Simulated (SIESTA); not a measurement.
## BaO: band structure with PBEsol

BaO:

```
CELL_PARAMETERS angstrom
3.81863 0.00000 0.00000
-1.90932 3.30703 0.00000
0.00000 0.00000 6.65420
ATOMIC_POSITIONS crystal
Ba 0.66667 0.33333 0.75000
Ba 0.33333 0.66667 0.25000
O 0.00000 0.00000 0.00000
O 0.00000 0.00000 0.50000
```

The cell comes from a database or a generator and needn't be the stable form of this composition.

| Quantity | Value |
| --- | --- |
| Program | SIESTA 5.4.2 |
| Task | band structure |
| Functional | PBEsol |
| Potentials or basis | PseudoDojo 0.4 standard (PBEsol files) |
| Basis | DZP (energy shift 0.003 Ry; two zetas on semicore shells; d shell added on Ba) |
| Grid cutoff | 800 Ry |
| Energy shift | 0.003 Ry |
| k mesh | 8 × 8 × 4 |
| Occupations | fermi-dirac, width 0.05 eV |
| Spin | no spin polarisation |

```yaml
Pressure: -3.0 GPa
Band_gap_on_the_k_mesh: 2.22 eV, indirect (least direct gap 2.34 eV)
Band_gap_along_the_path: 2.22 eV, indirect (least direct gap 2.34 eV)
```

Stress tensor (GPa, compression positive):
```
-2.72  0.00  0.00
 0.00 -2.72  0.00
 0.00  0.00 -3.48
```

Levels at the corners of the path, in eV from the valence-band top:
```
point  band 13  band 14  band 15  band 16  band 17  band 18  band 19  band 20
    Γ    -1.06    -0.90    -0.90     0.00     3.15     3.89     4.00     5.01
    M    -1.23    -0.78    -0.31    -0.12     2.22     4.86     4.95     6.92
    K    -1.01    -0.90    -0.90    -0.76     3.93     3.93     5.92     6.72
    Γ    -1.06    -0.90    -0.90     0.00     3.15     3.89     4.00     5.01
    A    -1.01    -1.01    -1.01    -1.01     4.06     4.06     5.52     5.52
    L    -1.19    -1.19    -0.91    -0.91     3.62     3.62     5.38     5.38
    H    -0.95    -0.95    -0.16    -0.16     4.44     4.44     5.43     5.43
    A    -1.01    -1.01    -1.01    -1.01     4.06     4.06     5.52     5.52
    L    -1.19    -1.19    -0.91    -0.91     3.62     3.62     5.38     5.38
    M    -1.23    -0.78    -0.31    -0.12     2.22     4.86     4.95     6.92
    K    -1.01    -0.90    -0.90    -0.76     3.93     3.93     5.92     6.72
    H    -0.95    -0.95    -0.16    -0.16     4.44     4.44     5.43     5.43
```

Run time: 2.1 min on 1 thread of Intel(R) Xeon(R) Platinum 8259CL CPU @ 2.50GHz (Skylake/Cascade Lake), with other jobs on the host, peak memory 0.49 GiB.

Caveat: this set's barium file shifts pressures by up to 1 GPa against other sets; spin-orbit coupling is left out, which moves the levels of the heavy elements; the basis of atomic orbitals isn't converged, which shifts pressures, moduli and gaps. PBEsol gaps usually lie below the measured ones, often by a third to a half.
